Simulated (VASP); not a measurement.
Crystal: LuF3.

```xyz
4
Lattice="3.8159 0.0000 0.0000 -1.9079 3.3047 0.0000 0.0000 0.0000 4.2072" Properties=species:S:1:pos:R:3 pbc="T T T"
Lu    0.0000    0.0000    2.1036
F     0.0000    2.2031    2.5663
F     1.9079    1.1016    1.6408
F     0.0000    0.0000    0.0000
```

The cell comes from a database or a generator and needn't be the stable form of this composition.

Base run:

```yaml
Program: VASP 6.6.1
Functional: r2SCAN
Potentials_or_basis: VASP PAW PBE potentials, release 64 (Lu, F)
Cutoff: 520 eV
k_mesh: 5 × 5 × 4
Occupations: gaussian, width 0.01 eV
Spin: no spin polarisation
```

Its results: band gap on the k mesh 7.23 eV, indirect (least direct gap 7.34 eV); pressure 6.6 GPa; largest force 0.191 eV/Å.

**Question.** The run is repeated on the same cell with these changes: functional from r2SCAN to PBEsol. What comes out?

**Answer.** Band gap on the k mesh 6.53 eV, indirect (least direct gap 6.65 eV); pressure 5.3 GPa; largest force 0.144 eV/Å.

r2SCAN gives the wider gap, since meta-GGAs in the generalised Kohn-Sham scheme recover part of the derivative discontinuity.

Caveats: the PAW data sets were made with another functional, which shifts forces and pressure a little; spin-orbit coupling is left out, which moves the levels of the heavy elements; an odd mesh through Γ misses points on the zone boundary, where band edges often lie.

Wall times with 4 atoms in the input: PBEsol single point, 28 s; r2SCAN single point, 85 s. They ran on one MPI rank of Intel Xeon Platinum 8488C (Sapphire Rapids). Launch command: `mpirun -np 1 vasp_std > vasp.out`. Each time covers all that its run computed. The hosts were shared, so the times are rough.
